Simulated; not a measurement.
The system is Ge.

```
Ge
1.0
    -2.57449    2.57449    1.39741
     2.57449   -2.57449    1.39741
     2.57449    2.57449   -1.39741
Ge
2
Direct
  0.50000 0.50000 0.00000
  0.25000 0.75000 0.50000
```

This isn't the form of Ge at room conditions, which is diamond.

* Program: an electronic-structure code
* Task: relaxation of cell and atoms
* Functional: RPBE
* Dispersion: D3(BJ)
* Potentials or basis: all-electron LAPW, scalar-relativistic
* Basis error allowed: 0.001 eV/atom
* k mesh: 11 × 11 × 11
* Occupations: fermi-dirac, width 0.05 eV
* Spin: no spin polarisation

At the start: volume 18.52 Å³/atom.

Task: Where does the relaxation end?

Result: Over 5 steps the energy falls by 147.0 meV/atom and the volume is 15.66 Å³/atom (-15.4 %); space group I4_1/amd (No. 141, to 0.05 Å).

The path:
| step | energy change (eV) | largest force (eV/Å) | volume (Å³) |
| --- | --- | --- | --- |
| 1 | 0.0000 | 0.0000 | 37.05 |
| 2 | -0.2787 | 0.0000 | 32.46 |
| 3 | -0.2916 | 0.0000 | 30.90 |
| 4 | -0.2939 | 0.0000 | 31.33 |
| 5 | -0.2939 | 0.0000 | 31.33 |

Final structure:
```cif
data_structure
_symmetry_space_group_name_H-M 'P 1'
_symmetry_Int_Tables_number 1
_cell_length_a 3.6913
_cell_length_b 3.6913
_cell_length_c 3.6913
_cell_angle_alpha 97.318
_cell_angle_beta 97.318
_cell_angle_gamma 138.181
_cell_volume 31.33
loop_
_atom_site_label
_atom_site_type_symbol
_atom_site_fract_x
_atom_site_fract_y
_atom_site_fract_z
_atom_site_occupancy
Ge1 Ge 0.50000 0.50000 0.00000 1
Ge2 Ge 0.25000 0.75000 0.50000 1
```

Caveat: the volume moved by over 15 %.

The RPBE+D3(BJ) cell relaxation behind this (2 atoms in its input) took 2.8 min (wall time) on one thread of Intel Xeon at 2.5 GHz (Skylake/Cascade Lake), with a peak memory of 0.47 GiB. Command: `dft run input.yaml --threads 1 --pin off --max-ram 3072MiB --backend cpu --events-out ev --progress --plain --runs-dir out`. The host was shared with other jobs. The program was a development build.
